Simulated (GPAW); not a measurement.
Crystal: Ag.

```xyz
1
Lattice="0.0000 2.0427 2.0427 2.0427 0.0000 2.0427 2.0427 2.0427 0.0000" Properties=species:S:1:pos:R:3 pbc="T T T"
Ag    0.0000    0.0000    0.0000
```

```yaml
Program: GPAW 26.7.0
Task: relaxation of cell and atoms
Functional: revPBE
Potentials_or_basis: the program's PAW data sets (release 1.2.1) made for this functional
Cutoff: 600 eV
Basis: pw
k_mesh: 11 × 11 × 11
Occupations: fermi-dirac, width 0.05 eV
Spin: no spin polarisation
```

At the start: pressure 7.3 GPa; volume 17.05 Å³/atom.

Question: How do energy, volume and symmetry change on relaxing?

Answer: Over 16 steps the energy falls by 27.3 meV/atom and the volume is 18.37 Å³/atom (+7.8 %); space group Fm-3m (No. 225, to 0.05 Å).

The path:
```csv
step,energy change (eV),largest force (eV/Å),pressure (GPa),volume (Å³)
1,0.0000,0.0000,7.30,17.05
2,-0.0147,0.0000,4.70,17.45
3,-0.0265,0.0000,1.10,18.14
4,-0.0238,0.0000,-2.00,18.92
5,-0.0242,0.0000,-1.88,18.89
6,-0.0249,0.0000,-1.66,18.83
7,-0.0258,0.0000,-1.33,18.73
8,-0.0266,0.0000,-0.91,18.62
9,-0.0271,0.0000,-0.41,18.49
10,-0.0273,0.0000,0.13,18.36
11,-0.0273,0.0000,0.13,18.36
12,-0.0273,0.0000,0.12,18.36
13,-0.0273,0.0000,0.12,18.36
14,-0.0273,0.0000,0.11,18.37
15,-0.0273,0.0000,0.10,18.37
16,-0.0273,0.0000,0.09,18.37
```

Final structure:
```
CELL_PARAMETERS angstrom
0.00000 2.09425 2.09425
2.09425 0.00000 2.09425
2.09425 2.09425 0.00000
ATOMIC_POSITIONS crystal
Ag 0.00000 0.00000 0.00000
```

Caveat: the real-space grid changes only in steps as the cell moves.

The revPBE cell relaxation behind this needed 2.2 min on one thread of Arm Neoverse V2. The host was shared, so the time is rough.
